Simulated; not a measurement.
⁵¹V NMR of the central transition in VOF3

Cell: a refined structure from the COD whose atoms were relaxed with PBE, the cell held.

Space group P2_1/c (No. 14); a = 5.5690, b = 5.0070, c = 9.3410 Å, β = 91.32°.

| site | Wyckoff | site symmetry | x | y | z |
| --- | --- | --- | --- | --- | --- |
| V | 4e | 1 | 0.6768 | 0.9189 | 0.3773 |
| O | 4e | 1 | 0.8061 | 0.6676 | 0.4405 |
| F9 | 4e | 1 | 0.6505 | 0.1386 | 0.5467 |
| F13 | 4e | 1 | 0.9085 | 0.1179 | 0.3178 |
| F17 | 4e | 1 | 0.5538 | 0.8019 | 0.2110 |

One atom of each set is listed.

Level of theory: DFT, PBE, plane waves and PAW, scalar-relativistic, 420 eV cutoff, Γ-centred 4×5×3 k-points, Fermi–Dirac smearing 0.02 eV.

⁵¹V has I = 7/2 and Q = -52.00 mb (Pyykkö 2018); at 28.2 T its Larmor frequency is ν₀ = 316.2 MHz. Only the quadrupole interaction is simulated: positions count from each site's isotropic chemical shift, and J coupling is left out, as are shift anisotropy and dipolar coupling, which fast spinning averages.

Simulated pattern of one V site (fast magic-angle spinning, Gaussian broadening 0.02 kHz):

offset (kHz), height and a bar:
```
  -0.6530          0 
  -0.6354          0 
  -0.6179          4 #
  -0.6003          8 ##
  -0.5827          8 ##
  -0.5652          8 ###
  -0.5476         10 ###
  -0.5301         18 #####
  -0.5125         22 #######
  -0.4950         23 #######
  -0.4774         24 #######
  -0.4598         25 ########
  -0.4423         26 ########
  -0.4247         28 ########
  -0.4072         30 #########
  -0.3896         32 ##########
  -0.3721         35 ###########
  -0.3545         43 #############
  -0.3370         83 #########################
  -0.3194        100 ##############################
  -0.3018         79 ########################
  -0.2843         73 ######################
  -0.2667         73 ######################
  -0.2492         81 ########################
  -0.2316         89 ###########################
  -0.2141         72 ######################
  -0.1965         60 ##################
  -0.1790         54 ################
  -0.1614         49 ###############
  -0.1438         46 ##############
  -0.1263         43 #############
  -0.1087         40 ############
  -0.0912         38 ###########
  -0.0736         36 ###########
  -0.0561         35 ##########
  -0.0385         33 ##########
  -0.0209         29 #########
  -0.0034         10 ###
   0.0142          0 
   0.0317          0
```

Problem. Which |C_Q| and η does the pattern imply?

Solution. The pattern spans 0.610 kHz before broadening and its centre of gravity is at -0.265 kHz, which fixes P_Q; the places of the horns and steps fix η. That gives P_Q = 5.74 MHz, |C_Q| = 5.33 MHz and η = 0.69. The sign of C_Q can't be read from the pattern.

The relaxation (6 steps) took 2.4 min of wall time (2.4 min of CPU time) and 0.79 GiB at its peak, on 1 thread of Arm Neoverse V2 (aarch64; 8 cores open to the job, memory cap 3.0 GiB, no GPU), a shared host with a load of 0.3 a core.
